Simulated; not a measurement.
EuGe3Pt: the effect of starting spin order

EuGe3Pt:

```xyz
5
Lattice="-2.2317 2.2317 5.0312 2.2317 -2.2317 5.0312 2.2317 2.2317 -5.0312" Properties=species:S:1:pos:R:3 pbc="T T T"
Pt    0.0000    0.0000    6.5156
Eu    0.0000    0.0000    0.0000
Ge    2.2317    0.0000    2.5849
Ge    0.0000    2.2317    2.5849
Ge    0.0000    0.0000    4.0703
```

Alike in all runs:

* Program: an electronic-structure code
* Task: single point
* Functional: PBE
* Potentials or basis: built-in PAW
* Cutoff: 420 eV (not typed: the program's choice for these potentials)
* k mesh: 8 × 8 × 8
* Occupations: fermi-dirac, width 0.05 eV

```csv
starting spin order,spin,starting moments,energy over the lowest run (meV/atom),pressure (GPa),largest force (eV/Å),final net moment (μB),final largest site moment (μB)
spin off,no spin polarisation,-,?,?,?,?,?
fm,"collinear spin, ferromagnetic start","[0.0, 7.0, 0.0, 0.0, 0.0] μB",0.0,2.5,0.16,6.78,6.74
random,"collinear spin, random start","[0.0, 4.29, 0.0, 0.0, 0.0] μB",0.0,2.5,0.16,6.78,6.74
```

Problem. What does the run with starting spin order spin off give?

Solution. Energy over the lowest run 1405.8 meV/atom; pressure 0.3 GPa; largest force 0.28 eV/Å; final net moment 0.00 μB; final largest site moment 0.00 μB.

Time and hardware: 3 timed runs behind this (PBE single point; inputs of 5 atoms) needed 29 to 59 s of wall time each, on 2 threads of Arm Neoverse V1. Launch command: `dft run input.yaml --threads 2 --pin off --max-ram 5632MiB --backend cpu --events-out ev --progress --plain --runs-dir out`. The hosts were shared with other jobs. The program was a development build.
